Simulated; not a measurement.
Space group Pm-3m (No. 221). a = 2.829 Å, b = 2.829 Å, c = 2.829 Å, α = 90.00°, β = 90.00°, γ = 90.00°
```json
{"atom": "Be", "site": "1a", "symmetry": "m-3m", "x": "0.0000", "y": "0.0000", "z": "0.0000"}
{"atom": "Pd", "site": "1b", "symmetry": "m-3m", "x": "0.5000", "y": "0.5000", "z": "0.5000"}
```

Equation of state of this BePd structure (not necessarily the ground state), with shape and atoms relaxed at each volume where symmetry leaves them free. It has no gap at any of these volumes. Method: DFT PBE, scalar-relativistic, plane waves, PAW.

Plane waves to 420 eV, a k mesh through Γ of 14×14×14 on the computed 2-atom cell and Gaussian smearing (0.10 eV); no spin polarisation.

```tsv
V (Å³/atom)	E − E(largest V) (meV/atom)	P (GPa)
9.960	60.27	29.75
10.299	7.56	20.32
10.639	-26.78	12.37
10.978	-45.65	5.65
11.318	-51.42	-0.02
11.657	-46.15	-4.81
11.997	-31.54	-8.86
12.449	0.00	-13.30
```

Problem. Fit a third-order Birch–Murnaghan equation to E(V).

Solution. V0 = 11.32 Å³/atom, B0 = 173 GPa, B0' = 4.6.

Wall-clock times with 2 atoms in the input, where recorded: PBE single point (7 runs), 1.9 to 2.8 s each; PBE cell relaxation, 9.3 s. They ran on one thread of Arm Neoverse V1. Each time covers all that its run computed. The hosts were shared, and the program was a development build.
